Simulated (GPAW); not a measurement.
# CrN (P-6m2) in GPAW: further runs, part 2 of 2

GPAW 26.7.0. The steps go on from the part before.

## Step 4: Relaxation of cell and atoms, PBEsol+D3(BJ), collinear spin, ferromagnetic start

The input, run.py:

```python
from ase import Atoms
from ase.calculators.mixing import SumCalculator
from ase.filters import FrechetCellFilter
from ase.io import write
from ase.optimize import BFGS
from dftd3.ase import DFTD3
from gpaw import GPAW, PW, setup_paths

setup_paths.insert(0, '.')

atoms = Atoms(['Cr', 'N'],
              cell=[[2.6717856673, 0.0, 0.0],
                    [-1.3358928337, 2.3138342614, 0.0],
                    [0.0, 0.0, 2.57894308]],
              scaled_positions=[[0.6666666667, 0.3333333333, 0.5],
                                [0.3333333333, 0.6666666667, 0.0]],
              pbc=True)
atoms.set_initial_magnetic_moments([3.0, 0.0])

calc = GPAW(mode=PW(800),
            xc='PBEsol',
            kpts={'size': (8, 8, 8), 'gamma': True},
            occupations={'name': 'fermi-dirac', 'width': 0.05},
            nbands=15,
            convergence={'density': 1e-05, 'forces': 0.0001},
            maxiter=150,
            txt='gpaw.txt')
atoms.calc = SumCalculator([calc, DFTD3(method='pbesol', damping='d3bj')])
opt = BFGS(FrechetCellFilter(atoms), trajectory='relax.traj', logfile='-')
done = opt.run(fmax=0.02, steps=60)
calc.write('gs.gpw')
write('result.traj', atoms)
print('Converged:', done)
print('Cell:', atoms.cell.cellpar().round(4))
print('Volume:', round(atoms.get_volume(), 4))
print(atoms.get_scaled_positions().round(5))
```

Potentials or basis: PAW data sets generated in the run's folder for this functional, pw.

The run is started by

```console
$ gpaw-setup -f PBEsol Cr N
$ OMP_NUM_THREADS=1 python run.py
```

gpaw.txt:

```text
__  _  _
 | _ |_)|_||  |
 |__||  | ||/\| - 26.7.0

Input parameters:
  mode=PW(ecut=800.0),
  convergence={'density': 1e-05, 'forces': 0.0001},
  kpts=MonkhorstPack(size=(8, 8, 8), gamma=True),
  maxiter=150,
  nbands=15,
  occupations=Occupations(name='fermi-dirac', width=0.05),
  xc=XC(name='PBEsol')

Diagonalizing LCAO Hamiltonian
Converting LCAO to pw mode

          Cr
        N

Atoms  # Å, Bohr magnetons
|   | symbol |         x |        y |        z |    initial magnetic moments |
|---|--------|-----------|----------|----------|-----------------------------|
| 0 |     Cr |  1.335893 | 0.771278 | 1.289472 | ( 0.0000,  0.0000,  3.0000) |
| 1 |      N | -0.000000 | 1.542556 | 0.000000 | ( 0.0000,  0.0000,  0.0000) |

Unit cell  # Å
| periodic |         x |        y |        z |  lengths |     angles |
|----------|-----------|----------|----------|----------|------------|
|      yes |  2.671786 | 0.000000 | 0.000000 | 2.671786 |  90.000000 |
|      yes | -1.335893 | 2.313834 | 0.000000 | 2.671786 |  90.000000 |
|      yes |  0.000000 | 0.000000 | 2.578943 | 2.578943 | 120.000000 |

Number of symmetries: 12
Symmetry operations  # r_c * U_cc + t_c -> r_c
|    | kind |            matrix            |
|----|------|------------------------------|
|  0 |  σ   |  1, 1, 0,  0,-1, 0,  0, 0, 1 |
|  1 |  C2  |  1, 1, 0,  0,-1, 0,  0, 0,-1 |
|  2 |  E   |  1, 0, 0,  0, 1, 0,  0, 0, 1 |
|  3 |  σ   |  1, 0, 0,  0, 1, 0,  0, 0,-1 |
|  4 |  C3  |  0, 1, 0, -1,-1, 0,  0, 0, 1 |
|  5 |  S3  |  0, 1, 0, -1,-1, 0,  0, 0,-1 |
|  6 |  σ   |  0,-1, 0, -1, 0, 0,  0, 0, 1 |
|  7 |  C2  |  0,-1, 0, -1, 0, 0,  0, 0,-1 |
|  8 |  σ   | -1, 0, 0,  1, 1, 0,  0, 0, 1 |
[... 174 lines left out ...]
Total magnetic moment: (0.000000, 0.000000, 0.000002)

Local magnetic moments
|        x |        y |        z |
|----------|----------|----------|
| 0.000000 | 0.000000 | 0.000003 |  # Cr   0
| 0.000000 | 0.000000 | 0.000000 |  # N    1

Fermi level: 13.162
Eigenvalues  # (at kpt = [0.000, 0.000, 0.000])
| band index |      eig [eV] | occ [0-1] |      eig [eV] | occ [0-1] |
|------------|---------------|-----------|---------------|-----------|
|          0 |        -5.508 |     1.000 |        -5.508 |     1.000 |
|          1 |         8.578 |     1.000 |         8.578 |     1.000 |
|          2 |         8.578 |     1.000 |         8.578 |     1.000 |
|          3 |         9.067 |     1.000 |         9.067 |     1.000 |
|          4 |        10.671 |     1.000 |        10.671 |     1.000 |
|          5 |        13.398 |     0.009 |        13.398 |     0.009 |
|          6 |        13.398 |     0.009 |        13.398 |     0.009 |
|          7 |        15.523 |     0.000 |        15.523 |     0.000 |
|          8 |        15.523 |     0.000 |        15.523 |     0.000 |
|          9 |        19.220 |     0.000 |        19.220 |     0.000 |
[... 6 lines left out ...]
No gap
No difference between direct/indirect transitions

Stress tensor  # eV/Ang^3
|        x |        y |        z |
|----------|----------|----------|
| 0.027085 | 0.000000 | 0.000000 |
| 0.000000 | 0.027085 | 0.000000 |
| 0.000000 | 0.000000 | 0.005638 |

Forces  # eV/Ang
|       x |       y |       z |
|---------|---------|---------|
| 0.00000 | 0.00000 | 0.00000 |  # Cr   0
| 0.00000 | 0.00000 | 0.00000 |  # N    1

Interpolating wave functions to new cell

          Cr
        N

Atoms  # Å, Bohr magnetons
|   | symbol |         x |        y |         z |    initial magnetic moments |
|---|--------|-----------|----------|-----------|-----------------------------|
| 0 |     Cr |  1.330934 | 0.768415 |  1.286227 | ( 0.0000,  0.0000,  0.0000) |
| 1 |      N | -0.000000 | 1.536830 | -0.000000 | ( 0.0000,  0.0000,  0.0000) |

Unit cell  # Å
| periodic |         x |         y |         z |  lengths |     angles |
|----------|-----------|-----------|-----------|----------|------------|
|      yes |  2.661868 | -0.000000 | -0.000000 | 2.661868 |  90.000000 |
|      yes | -1.330934 |  2.305245 | -0.000000 | 2.661868 |  90.000000 |
|      yes | -0.000000 | -0.000000 |  2.572454 | 2.572454 | 120.000000 |
[... 697 lines left out ...]
Stress tensor  # eV/Ang^3
|         x |         y |         z |
|-----------|-----------|-----------|
| -0.037846 | -0.000000 |  0.000000 |
| -0.000000 | -0.037846 |  0.000000 |
|  0.000000 |  0.000000 | -0.049973 |

Forces  # eV/Ang
|        x |        y |       z |
|----------|----------|---------|
|  0.00000 | -0.00000 | 0.00000 |  # Cr   0
| -0.00000 | -0.00000 | 0.00000 |  # N    1

Interpolating wave functions to new cell

          Cr
        N

Atoms  # Å, Bohr magnetons
|   | symbol |         x |        y |         z |    initial magnetic moments |
|---|--------|-----------|----------|-----------|-----------------------------|
| 0 |     Cr |  1.321465 | 0.762948 |  1.285361 | ( 0.0000,  0.0000,  0.0000) |
| 1 |      N | -0.000000 | 1.525896 | -0.000000 | ( 0.0000,  0.0000, -0.0000) |

Unit cell  # Å
| periodic |         x |         y |         z |  lengths |     angles |
|----------|-----------|-----------|-----------|----------|------------|
|      yes |  2.642930 |  0.000000 | -0.000000 | 2.642930 |  90.000000 |
|      yes | -1.321465 |  2.288844 |  0.000000 | 2.642930 |  90.000000 |
|      yes | -0.000000 | -0.000000 |  2.570722 | 2.570722 | 120.000000 |
[... 212 lines left out ...]
Stress tensor  # eV/Ang^3
|         x |         y |         z |
|-----------|-----------|-----------|
| -0.040179 | -0.000000 |  0.000000 |
| -0.000000 | -0.040179 |  0.000000 |
|  0.000000 |  0.000000 | -0.040553 |

Forces  # eV/Ang
|        x |       y |       z |
|----------|---------|---------|
| -0.00000 | 0.00000 | 0.00000 |  # Cr   0
| -0.00000 | 0.00000 | 0.00000 |  # N    1

# Writing to gs.gpw (mode='')
```

stdout:

```text
Step          Energy          fmax
BFGS:    0      -20.672913        0.520658
BFGS:    1      -20.679366        0.333903
BFGS:    2      -20.682339        0.104341
BFGS:    3      -20.682521        0.073021
BFGS:    4      -20.682752        0.000293
Converged: True
Cell: [  2.6429   2.6429   2.5707  90.      90.     120.    ]
Volume: 15.551
[[0.66667 0.33333 0.5    ]
 [0.33333 0.66667 0.     ]]
```

Results:

```yaml
Free_energy: -20.6880 eV
Relaxed_volume: 7.78 Å³/atom
Relaxed_cell: a = 2.643 Å, b = 2.643 Å, c = 2.571 Å, α = 90.00°, β = 90.00°, γ = 120.00°
Space_group_after_relaxing_to_0.05_Å: P-6m2 (No. 187)
Energy_gained_by_relaxing: 4.9 meV/atom
Ionic_steps: 5
Pressure_after_relaxing: 0.0 GPa
Band_gap_on_the_k_mesh: none (metal or under the smearing width)
Net_moment: 0.00 μB per cell
Dispersion_energy_per_atom: -0.309 eV
```

The path:
```tsv
step	energy change (eV)	largest force (eV/Å)	pressure (GPa)	volume (Å³)
1	0.0000	0.0000	-9.34	15.94
2	-0.0065	0.0000	-5.63	15.79
3	-0.0094	0.0000	0.42	15.54
4	-0.0096	0.0000	0.25	15.55
5	-0.0098	0.0000	0.00	15.55
```

Final structure:
```
Cr N
1.0
     2.64293    0.00000    0.00000
    -1.32146    2.28884    0.00000
     0.00000    0.00000    2.57072
Cr N
1 1
Direct
  0.66667 0.33333 0.50000
  0.33333 0.66667 0.00000
```

Levels at points of the mesh, in eV from the Fermi level:
Spin up:
| k point | band 3 | band 4 | band 5 | band 6 | band 7 | band 8 |
| --- | --- | --- | --- | --- | --- | --- |
| (0.00, 0.00, 0.00) | -4.67 | -4.25 | -2.63 | 0.24 | 0.24 | 2.41 |
| (0.00, 0.00, 0.50) | -3.79 | -3.79 | -1.55 | -1.55 | 0.68 | 1.83 |
| (0.50, 0.50, 0.00) | -5.13 | -3.78 | -3.24 | -0.16 | 1.17 | 1.34 |
| (0.50, 0.50, 0.50) | -7.29 | -5.88 | -1.26 | 0.99 | 1.24 | 2.35 |
Spin down:
```
           k point  band 1  band 2  band 3  band 4  band 5  band 6  band 7  band 8  band 9  band 10
(0.00, 0.00, 0.00)  -18.91   -4.67   -4.67   -4.25   -2.63    0.24    0.24    2.41    2.41     6.34
(0.00, 0.00, 0.50)  -16.47   -9.72   -3.79   -3.79   -1.55   -1.55    0.68    1.83    1.83    10.09
(0.50, 0.50, 0.00)  -16.17   -9.19   -5.13   -3.78   -3.24   -0.16    1.17    1.34    3.40     9.17
(0.50, 0.50, 0.50)  -15.66   -7.90   -7.29   -5.88   -1.26    0.99    1.24    2.35    4.22     8.73
```

Caveat: each step starts from the last one's moments, so a moment once lost doesn't come back; the starting moments collapsed, and a magnetic state may lie lower; the real-space grid changes only in steps as the cell moves; pairwise dispersion overbinds metals, which lowers pressure and volume. With open d or f shells a metallic result of PBEsol can be an artefact of self-interaction; +U or a hybrid may open a gap.

## Step 5: Relaxation of cell and atoms, PBEsol+D3(BJ)+ATM, collinear spin, ferromagnetic start

run.py, as its differences from that of step 4:

```diff
@@ -27,3 +27,3 @@
             txt='gpaw.txt')
-atoms.calc = SumCalculator([calc, DFTD3(method='pbesol', damping='d3bj')])
+atoms.calc = SumCalculator([calc, DFTD3(damping='d3bj', params_tweaks=dict(method='pbesol', atm=True))])
 opt = BFGS(FrechetCellFilter(atoms), trajectory='relax.traj', logfile='-')
```

The run is started by

```console
$ gpaw-setup -f PBEsol Cr N
$ OMP_NUM_THREADS=1 python run.py
```

It converged, with:

```yaml
Free_energy: -20.6085 eV
Relaxed_volume: 7.81 Å³/atom
Relaxed_cell: a = 2.647 Å, b = 2.647 Å, c = 2.573 Å, α = 90.00°, β = 90.00°, γ = 120.00°
Space_group_after_relaxing_to_0.05_Å: P-6m2 (No. 187)
Energy_gained_by_relaxing: 3.3 meV/atom
Ionic_steps: 5
Pressure_after_relaxing: 0.0 GPa
Band_gap_on_the_k_mesh: none (metal or under the smearing width)
Net_moment: 0.00 μB per cell
Dispersion_energy_per_atom: -0.268 eV
```

Step by step:
```tsv
step	energy change (eV)	largest force (eV/Å)	pressure (GPa)	volume (Å³)
1	0.0000	0.0000	-7.79	15.94
2	-0.0045	0.0000	-4.67	15.81
3	-0.0064	0.0000	0.36	15.61
4	-0.0064	0.0000	0.25	15.61
5	-0.0066	0.0000	0.01	15.61
```

Final structure:
```
Cr N
1.0
     2.64692    0.00000    0.00000
    -1.32346    2.29230    0.00000
     0.00000    0.00000    2.57337
Cr N
1 1
Direct
  0.66667 0.33333 0.50000
  0.33333 0.66667 0.00000
```

Levels at points of the mesh, in eV from the Fermi level:
Spin up:
```csv
k point,band 3,band 4,band 5,band 6,band 7,band 8
"(0.00, 0.00, 0.00)",-4.65,-4.23,-2.62,0.24,0.24,2.40
"(0.00, 0.00, 0.50)",-3.77,-3.77,-1.54,-1.54,0.68,1.83
"(0.50, 0.50, 0.00)",-5.10,-3.75,-3.23,-0.16,1.16,1.33
"(0.50, 0.50, 0.50)",-7.26,-5.86,-1.26,0.99,1.24,2.33
```
Spin down:
```tsv
k point	band 2	band 3	band 4	band 5	band 6	band 7	band 8	band 9
(0.00, 0.00, 0.00)	-4.65	-4.65	-4.23	-2.62	0.24	0.24	2.40	2.40
(0.00, 0.00, 0.50)	-9.69	-3.77	-3.77	-1.54	-1.54	0.68	1.83	1.83
(0.50, 0.50, 0.00)	-9.16	-5.10	-3.75	-3.23	-0.16	1.16	1.33	3.38
(0.50, 0.50, 0.50)	-7.87	-7.26	-5.86	-1.26	0.99	1.24	2.33	4.20
```

Caveat: each step starts from the last one's moments, so a moment once lost doesn't come back; the starting moments collapsed, and a magnetic state may lie lower; the real-space grid changes only in steps as the cell moves; pairwise dispersion overbinds metals, which lowers pressure and volume. With open d or f shells a metallic result of PBEsol can be an artefact of self-interaction; +U or a hybrid may open a gap.

## Step 6: Relaxation of cell and atoms, PBEsol+D4, collinear spin, ferromagnetic start

run.py, as its differences from that of step 5:

```diff
@@ -5,3 +5,3 @@
 from ase.optimize import BFGS
-from dftd3.ase import DFTD3
+from dftd4.ase import DFTD4
 from gpaw import GPAW, PW, setup_paths
@@ -27,3 +27,3 @@
             txt='gpaw.txt')
-atoms.calc = SumCalculator([calc, DFTD3(damping='d3bj', params_tweaks=dict(method='pbesol', atm=True))])
+atoms.calc = SumCalculator([calc, DFTD4(method='pbesol')])
 opt = BFGS(FrechetCellFilter(atoms), trajectory='relax.traj', logfile='-')
```

Potentials or basis: PAW data sets generated in the run's folder for this functional, pw.

The run is started by

```console
$ gpaw-setup -f PBEsol Cr N
$ OMP_NUM_THREADS=1 python run.py
```

gpaw.txt:

```text
__  _  _
 | _ |_)|_||  |
 |__||  | ||/\| - 26.7.0

Input parameters:
  mode=PW(ecut=800.0),
  convergence={'density': 1e-05, 'forces': 0.0001},
  kpts=MonkhorstPack(size=(8, 8, 8), gamma=True),
  maxiter=150,
  nbands=15,
  occupations=Occupations(name='fermi-dirac', width=0.05),
  xc=XC(name='PBEsol')

Diagonalizing LCAO Hamiltonian
Converting LCAO to pw mode

          Cr
        N

Atoms  # Å, Bohr magnetons
|   | symbol |         x |        y |        z |    initial magnetic moments |
|---|--------|-----------|----------|----------|-----------------------------|
| 0 |     Cr |  1.335893 | 0.771278 | 1.289472 | ( 0.0000,  0.0000,  3.0000) |
[... 734 lines left out ...]
|---|------|------------------------------|
| 0 |  E   |  1, 0, 0,  0, 1, 0,  0, 0, 1 |
| 1 |  σ   |  1, 0, 0,  0, 1, 0,  0, 0,-1 |
| 2 |  σ   |  0,-1, 0, -1, 0, 0,  0, 0, 1 |
| 3 |  C2  |  0,-1, 0, -1, 0, 0,  0, 0,-1 |
[... 212 lines left out ...]
Atoms  # Å, Bohr magnetons
|   | symbol |        x |        y |        z |    initial magnetic moments |
|---|--------|----------|----------|----------|-----------------------------|
| 0 |     Cr | 1.323449 | 0.764095 | 1.285874 | ( 0.0000,  0.0000,  0.0000) |
| 1 |      N | 0.000001 | 1.528188 | 0.000000 | ( 0.0000,  0.0000, -0.0000) |

Unit cell  # Å
| periodic |         x |         y |         z |  lengths |     angles |
|----------|-----------|-----------|-----------|----------|------------|
|      yes |  2.646896 |  0.000002 | -0.000000 | 2.646896 |  90.000000 |
|      yes | -1.323447 |  2.292280 |  0.000000 | 2.646896 |  90.000000 |
|      yes | -0.000000 | -0.000000 |  2.571748 | 2.571748 | 119.999919 |

Number of symmetries: 4
Symmetry operations  # r_c * U_cc + t_c -> r_c
|   | kind |            matrix            |
|---|------|------------------------------|
| 0 |  E   |  1, 0, 0,  0, 1, 0,  0, 0, 1 |
| 1 |  σ   |  1, 0, 0,  0, 1, 0,  0, 0,-1 |
| 2 |  σ   |  0,-1, 0, -1, 0, 0,  0, 0, 1 |
| 3 |  C2  |  0,-1, 0, -1, 0, 0,  0, 0,-1 |
[... 195 lines left out ...]
Stress tensor  # eV/Ang^3
|         x |         y |         z |
|-----------|-----------|-----------|
| -0.030439 | -0.000001 | -0.000000 |
| -0.000001 | -0.030440 |  0.000000 |
|  0.000000 |  0.000000 | -0.034136 |

Forces  # eV/Ang
|        x |       y |       z |
|----------|---------|---------|
| -0.00000 | 0.00000 | 0.00000 |  # Cr   0
| -0.00000 | 0.00000 | 0.00000 |  # N    1

# Writing to gs.gpw (mode='')
```

Results:

- Free energy: -20.5476 eV
- Relaxed volume: 7.80 Å³/atom
- Relaxed cell: a = 2.647 Å, b = 2.647 Å, c = 2.572 Å, α = 90.00°, β = 90.00°, γ = 120.00°
- Space group after relaxing (to 0.05 Å): P-6m2 (No. 187)
- Energy gained by relaxing: 3.5 meV/atom
- Ionic steps: 5
- Pressure after relaxing: 0.0 GPa
- Band gap on the k mesh: none (metal or under the smearing width)
- Net moment: 0.00 μB per cell
- Dispersion energy per atom: -0.238 eV

Step by step:
| step | energy change (eV) | largest force (eV/Å) | pressure (GPa) | volume (Å³) |
| --- | --- | --- | --- | --- |
| 1 | 0.0000 | 0.0000 | -8.04 | 15.94 |
| 2 | -0.0047 | 0.0000 | -4.84 | 15.81 |
| 3 | -0.0066 | 0.0000 | 0.32 | 15.60 |
| 4 | -0.0068 | 0.0000 | 0.22 | 15.60 |
| 5 | -0.0069 | 0.0000 | 0.00 | 15.60 |

Final structure:
```cif
data_structure
_symmetry_space_group_name_H-M 'P 1'
_symmetry_Int_Tables_number 1
_cell_length_a 2.6469
_cell_length_b 2.6469
_cell_length_c 2.5717
_cell_angle_alpha 90.000
_cell_angle_beta 90.000
_cell_angle_gamma 120.000
_cell_volume 15.60
loop_
_atom_site_label
_atom_site_type_symbol
_atom_site_fract_x
_atom_site_fract_y
_atom_site_fract_z
_atom_site_occupancy
Cr1 Cr 0.66667 0.33333 0.50000 1
N1 N 0.33333 0.66667 0.00000 1
```

Levels at points of the mesh, in eV from the Fermi level:
Spin up:
| k point | band 2 | band 3 | band 4 | band 5 | band 6 | band 7 | band 8 | band 9 |
| --- | --- | --- | --- | --- | --- | --- | --- | --- |
| (0.00, 0.00, 0.00) | -4.66 | -4.66 | -4.23 | -2.61 | 0.24 | 0.24 | 2.40 | 2.40 |
| (0.00, 0.00, 0.50) | -9.70 | -3.78 | -3.78 | -1.54 | -1.54 | 0.68 | 1.83 | 1.83 |
| (0.50, 0.00, 0.00) | -9.16 | -5.09 | -3.76 | -3.23 | -0.16 | 1.16 | 1.33 | 3.39 |
| (0.50, 0.00, 0.50) | -7.87 | -7.26 | -5.87 | -1.25 | 0.99 | 1.24 | 2.34 | 4.20 |
| (0.50, 0.50, 0.00) | -9.16 | -5.09 | -3.76 | -3.23 | -0.16 | 1.16 | 1.33 | 3.39 |
| (0.50, 0.50, 0.50) | -7.87 | -7.26 | -5.87 | -1.25 | 0.99 | 1.24 | 2.34 | 4.20 |
Spin down:
| k point | band 2 | band 3 | band 4 | band 5 | band 6 | band 7 | band 8 | band 9 |
| --- | --- | --- | --- | --- | --- | --- | --- | --- |
| (0.00, 0.00, 0.00) | -4.66 | -4.66 | -4.23 | -2.61 | 0.24 | 0.24 | 2.40 | 2.40 |
| (0.00, 0.00, 0.50) | -9.70 | -3.78 | -3.78 | -1.54 | -1.54 | 0.68 | 1.83 | 1.83 |
| (0.50, 0.00, 0.00) | -9.16 | -5.09 | -3.76 | -3.23 | -0.16 | 1.16 | 1.33 | 3.39 |
| (0.50, 0.00, 0.50) | -7.87 | -7.26 | -5.87 | -1.25 | 0.99 | 1.24 | 2.34 | 4.20 |
| (0.50, 0.50, 0.00) | -9.16 | -5.09 | -3.76 | -3.23 | -0.16 | 1.16 | 1.33 | 3.39 |
| (0.50, 0.50, 0.50) | -7.87 | -7.26 | -5.87 | -1.25 | 0.99 | 1.24 | 2.34 | 4.20 |

Caveat: each step starts from the last one's moments, so a moment once lost doesn't come back; the starting moments collapsed, and a magnetic state may lie lower; the real-space grid changes only in steps as the cell moves; pairwise dispersion overbinds metals, which lowers pressure and volume.
